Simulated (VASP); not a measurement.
# Bi2Te3 in VASP: settings compared, part 2 of 2

VASP 6.6.1. Earlier steps stand in the parts before.

### Step 3. Phonons, LDA

This run uses another cell than the first one, of 82.38 Å³/atom, 0.982 times its volume.

Contents of POSCAR:

```
Bi2Te3
1.0
    4.3142753172     -0.0000000000      0.0000000000
   -2.1571376586      3.7362720227      0.0000000000
    0.0000000000      0.0000000000     25.5530903300
  Te              Bi
     3     2
Direct
     0.0000000000000000    0.0000000000000000    0.3539625589047465
     0.6666666699999979    0.3333333300000021    0.5000000000000000
     0.3333333300000021    0.6666666699999979    0.6460374410952536
     0.3333333300000021    0.6666666699999979    0.4209634243678766
     0.0000000000000000    0.0000000000000000    0.5790365756321235
```

Contents of INCAR.step1:

```
PREC     = Accurate       # precision mode
ENCUT    = 600            # plane-wave cutoff, eV
EDIFF    = 1E-8           # SCF threshold, eV
ISMEAR   = 0              # smearing method
SIGMA    = 0.03           # smearing width, eV
LREAL    = False          # projectors in reciprocal space
LASPH    = True           # aspherical terms in the spheres
NELM     = 80             # most SCF steps
ALGO     = Fast           # electronic algorithm
ISIF     = 2              # what is computed and relaxed
LWAVE    = False          # write WAVECAR
LCHARG   = False          # write CHGCAR
LATTICE_CONSTRAINTS= .TRUE. .TRUE. .FALSE.
KPAR     = 2            
IBRION   = 2              # ionic algorithm
NSW      = 40             # ionic steps
EDIFFG   = -0.002         # ionic threshold
```

Contents of INCAR.step2:

```
PREC     = Accurate       # precision mode
ENCUT    = 600            # plane-wave cutoff, eV
EDIFF    = 1E-8           # SCF threshold, eV
ISMEAR   = 0              # smearing method
SIGMA    = 0.03           # smearing width, eV
LREAL    = False          # projectors in reciprocal space
LASPH    = True           # aspherical terms in the spheres
NELM     = 80             # most SCF steps
ALGO     = Fast           # electronic algorithm
ISIF     = 2              # what is computed and relaxed
LWAVE    = False          # write WAVECAR
LCHARG   = False          # write CHGCAR
LATTICE_CONSTRAINTS= .TRUE. .TRUE. .FALSE.
KPAR     = 2            
IBRION   = 6              # ionic algorithm
NFREE    = 2            
POTIM    = 0.015          # step
NSW      = 1              # ionic steps
```

Contents of KPOINTS:

```
Automatic mesh
0
Gamma
  9 9 1
```

Potentials or basis: VASP PAW LDA potentials, release 64 (Te, Bi_d).

Command:

```sh
$ cat potpaw_LDA.64/Te/POTCAR potpaw_LDA.64/Bi_d/POTCAR > POTCAR
$ cp INCAR.step1 INCAR
$ mpirun -np 2 vasp_std > vasp.out
$ cp CONTCAR POSCAR
$ cp INCAR.step2 INCAR
$ mpirun -np 2 vasp_std > vasp.out
```

OUTCAR:

```text
PREC = Accurate
   ENCUT = 600
   EDIFF = 1E-8
   ISMEAR = 0
   LREAL = False
   LASPH = True
   NELM = 80
   ISIF = 2
   IBRION = 6
   NFREE = 2
   POTIM = 0.015
   NSW = 1

 ion  position               nearest neighbor table
   1  0.000  0.000  0.354-   4 3.02   4 3.02   4 3.02
   2  0.667  0.333  0.500-   4 3.21   5 3.21   4 3.21   5 3.21   5 3.21   4 3.21
   3  0.333  0.667  0.646-   5 3.02   5 3.02   5 3.02
   4  0.333  0.667  0.421-   1 3.02   1 3.02   1 3.02   2 3.21   2 3.21   2 3.21
   5  0.000  0.000  0.579-   3 3.02   3 3.02   3 3.02   2 3.21   2 3.21   2 3.21

  LATTYP: Found a hexagonal cell.
 ALAT       =     4.3142753172
 C/A-ratio  =     5.9229160059

  Lattice vectors:

 A1 = (   4.3142753172,   0.0000000000,   0.0000000000)
 A2 = (  -2.1571376586,   3.7362720227,   0.0000000000)
 A3 = (   0.0000000000,   0.0000000000,  25.5530903300)

Analysis of symmetry for initial positions (statically):
=====================================================================
 Subroutine PRICEL returns:
 Original cell was already a primitive cell.

 Routine SETGRP: Setting up the symmetry group for a
 hexagonal supercell.

 Subroutine GETGRP returns: Found 12 space group operations
 (whereof  6 operations were pure point group operations)
 out of a pool of 24 trial point group operations.

The static configuration has the point symmetry C_3v.
 The point group associated with its full space group is D_3d.

Analysis of symmetry for dynamics (positions and initial velocities):
=====================================================================
 Subroutine PRICEL returns:
 Original cell was already a primitive cell.

 Routine SETGRP: Setting up the symmetry group for a
 hexagonal supercell.

 Subroutine GETGRP returns: Found 12 space group operations
 (whereof  6 operations were pure point group operations)
 out of a pool of 24 trial point group operations.

The dynamic configuration has the point symmetry C_3v.
 The point group associated with its full space group is D_3d.

 Subroutine INISYM returns: Found 12 space group operations
 (whereof  6 operations are pure point group operations),
 and found     1 'primitive' translations

----------------------------------------------------------------------------------------

                                     Primitive cell

  volume of cell :     411.8981

  direct lattice vectors                    reciprocal lattice vectors
     4.314275317  0.000000000  0.000000000     0.231788638  0.133823233  0.000000000
    -2.157137659  3.736272023  0.000000000     0.000000000  0.267646465  0.000000000
     0.000000000  0.000000000 25.553090330     0.000000000  0.000000000  0.039134210
[... 105 lines left out ...]
   IVDW    =     0    specifies the selected vdW correction
   LEPSILON=     F    determine dielectric tensor
   LRPA    =     F    only Hartree local field effects (RPA)
 finite differences with symmetry
 non-spin polarized calculation
 RMM-DIIS sequential band-by-band and
 Gauss-broadening in eV      SIGMA  =   0.03
  energy-cutoff  :      600.00
  volume of cell :      411.90
 maximum number of plane-waves:     13805
 NGX is ok and might be reduce to    36
   NGX = 17   NGY = 17   NGZ =103

--------------------------------------- Ionic step        1  -------------------------------------------

 number of electron      47.9999997 magnetization

 Free energy of the ion-electron system (eV)
  ---------------------------------------------------
  ext. energy  EPLUGINS =         0.00000000
  ---------------------------------------------------
  free energy    TOTEN  =       -21.28782910 eV

  energy without entropy =      -21.28782910  energy(sigma->0) =      -21.28782910

------------------------ aborting loop because EDIFF is reached ----------------------------------------

  FORCE on cell =-STRESS in cart. coord.  units (eV):
  Direction    XX          YY          ZZ          XY          YZ          ZX
  --------------------------------------------------------------------------------------
  -------------------------------------------------------------------------------------
  Total       -0.0021038     -0.0021038     -0.0049320      0.0000000      0.0000000      0.0000000
  in kB       -0.0081831     -0.0081831     -0.0191842      0.0000000      0.0000000      0.0000000
  external PRESSURE =      -0.0118501 kB  Pullay stress =       0.0000000 kB
[... 98 lines left out ...]
  FREE ENERGIE OF THE ION-ELECTRON SYSTEM (eV)
  ---------------------------------------------------
  free  energy   TOTEN  =       -21.2874258976 eV

  energy  without entropy=      -21.2874258976  energy(sigma->0) =      -21.28742590

[... ionic steps 4 to 10 ...]

--------------------------------------- Ionic step       11  -------------------------------------------

 number of electron      47.9999998 magnetization

------------------------ aborting loop because EDIFF is reached ----------------------------------------
[... 73 lines left out ...]
--------------------------------------- Ionic step       13  -------------------------------------------

 number of electron      48.0000000 magnetization

 Free energy of the ion-electron system (eV)
  ---------------------------------------------------
  ext. energy  EPLUGINS =         0.00000000
  ---------------------------------------------------
  free energy    TOTEN  =       -21.28687786 eV

  energy without entropy =      -21.28687786  energy(sigma->0) =      -21.28687786

 E-fermi :  -0.8600     XC(G=0):  -4.3477

 val. band max:       -1.0304261479   @ k =   0.1111   0.1111   0.0000
 cond. band min:      -0.0948138470   @ k =   0.0000   0.0000   0.0000
 fundamental gap:      0.9356123010
 Fermi energy:        -0.8600342650

 k-point     1 :       0.0000    0.0000    0.0000
  band No.  band energies     occupation
      1     -23.6619      2.00000
      2     -23.6619      2.00000
      3     -23.6448      2.00000
      4     -23.6416      2.00000
      5     -23.6416      2.00000
      6     -23.6380      2.00000
[... 393 lines left out ...]
  FREE ENERGIE OF THE ION-ELECTRON SYSTEM (eV)
  ---------------------------------------------------
  free  energy   TOTEN  =       -21.2868778595 eV

  energy  without entropy=      -21.2868778595  energy(sigma->0) =      -21.28687786

 INTERNAL STRAIN TENSORS FROM DISPLACED ATOMS
 ============================================

 INTERNAL STRAIN TENSOR FOR ION    1 for displacements in x,y,z  (eV/Angst):
          X           Y           Z          XY          YZ          ZX
  --------------------------------------------------------------------------------
  x     0.00000     0.00000     0.00000    -4.64503     0.00000     9.27788
  y    -4.64503     4.64503     0.00000     0.00000     9.27788     0.00000
  z     7.24644     7.24644    11.86066     0.00000     0.00000     0.00000

 INTERNAL STRAIN TENSOR FOR ION    5 for displacements in x,y,z  (eV/Angst):
          X           Y           Z          XY          YZ          ZX
  --------------------------------------------------------------------------------
  x     0.00000     0.00000     0.00000    -1.46993     0.00000     3.36405
  y    -1.46993     1.46993     0.00000     0.00000     3.36406    -0.00000
  z     2.53880     2.53880     2.49508     0.00000     0.00000     0.00000

 Eigenvectors and eigenvalues of the dynamical matrix
 ----------------------------------------------------

   1 f  =    4.494528 THz    28.239952 2PiTHz  149.921314 cm-1    18.587866 meV
             X         Y         Z           dx          dy          dz
      0.000000  0.000000  9.044824    -0.000000   -0.000000    0.514996
      2.157138  1.245424 12.776545     0.000000    0.000000    0.000000
     -0.000000  2.490848 16.508266    -0.000000    0.000000   -0.514996
     -0.000000  2.490848 10.756736     0.000000    0.000000   -0.484540
      0.000000  0.000000 14.796355     0.000000    0.000000    0.484540
[... 105 lines left out ...]
  15 f/i=    0.001400 THz     0.008794 2PiTHz    0.046684 cm-1     0.005788 meV
             X         Y         Z           dx          dy          dz
      0.000000  0.000000  9.044824     0.245168    0.314684   -0.000000
      2.157138  1.245424 12.776545     0.245252    0.314792   -0.000000
     -0.000000  2.490848 16.508266     0.245168    0.314684   -0.000000
     -0.000000  2.490848 10.756736     0.314129    0.403198   -0.000000
      0.000000  0.000000 14.796355     0.314129    0.403198   -0.000000

 ELASTIC MODULI CONTR FROM IONIC RELAXATION (kBar)
 Direction    XX          YY          ZZ          XY          YZ          ZX
 --------------------------------------------------------------------------------
 XX        -154.3065    -38.3960   -170.4894      0.0000    111.9290     -0.0000
 YY         -38.3960   -154.3065   -170.4894     -0.0000   -111.9290      0.0000
 ZZ        -170.4894   -170.4894   -305.1596      0.0000     -0.0000     -0.0000
 XY           0.0000     -0.0000      0.0000    -57.9552     -0.0000    111.9290
 YZ         111.9290   -111.9290     -0.0000     -0.0000   -216.7828      0.0000
 ZX          -0.0000      0.0000     -0.0000    111.9290      0.0000   -216.7831
 --------------------------------------------------------------------------------
```

Run time: 37 min. Hardware: 2 MPI ranks of Intel Xeon Platinum 8375C at 2.90GHz (Ice Lake), shared host; peak memory 1 GiB.

Results:

| Quantity | Value |
| --- | --- |
| Highest phonon frequency at Γ, LO-TO splitting left out | 150 cm⁻¹ |

Phonon frequencies in cm⁻¹ (negative: imaginary):
```csv
q point,frequencies
"(0.000, 0.000, 0.000)",0 0 0 39 39 57 79 79 104 104 110 110 119 148 150
```

Caveat: spin-orbit coupling is left out, which moves the levels of the heavy elements.
